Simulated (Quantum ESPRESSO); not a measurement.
NbH under changes of volume

One of the cells (10.248 Å³/atom); the others are scaled copies at fixed shape and fractional positions:

```
Nb H
1.0
    -1.60696    1.60696    1.98430
     1.60696   -1.60696    1.98430
     1.60696    1.60696   -1.98430
Nb H
1 1
Direct
  0.00000 0.00000 0.00000
  0.50000 0.50000 0.00000
```

The cell comes from a database or a generator and needn't be the stable form of this composition.

* Program: Quantum ESPRESSO 7.5
* Functional: PBE
* Potentials or basis: SSSP 1.3 efficiency PBE
* Cutoff: 816 eV
* Density cutoff: 6531 eV
* k mesh: 12 × 12 × 12
* Occupations: fermi-dirac, width 0.05 eV
* Spin: no spin polarisation

| volume (Å³/atom) | energy over the lowest point (meV/atom) | pressure (GPa) |
| --- | --- | --- |
| 9.633 | 16.94 | 10.9 |
| 9.838 | ? | ? |
| 10.043 | 0.30 | 2.0 |
| 10.248 | 0.00 | -1.9 |
| 10.453 | 4.41 | -5.4 |
| 10.658 | 13.08 | -8.5 |
| 10.863 | 25.62 | -11.4 |

Problem. What does the run at 9.838 Å³/atom give?

Solution. Energy over the lowest point 5.77 meV/atom; pressure 6.2 GPa.

Worked out: A Birch-Murnaghan fit of order 3 (a polynomial in V^(-2/3)) to the other rows has its minimum at 10.16 Å³/atom with B0 = V·E''(V) = 190 GPa and B' = 3.8 at fixed shape and positions, which overstates the stiffness. It gives 5.77 meV/atom at 9.838 Å³/atom, against the run's 5.77, and -dE/dV = 6.4 GPa, against 6.2.

Energies are extrapolated to zero smearing.

Time and hardware: 7 timed runs behind this (PBE single point; inputs of 2 atoms) took 35 to 37 s of wall time each (median 36 s), on one thread of Arm Neoverse V1. Launch command: `OMP_NUM_THREADS=1 pw.x -in pw.in > pw.out`. The hosts were shared with other jobs, which can slow a run.
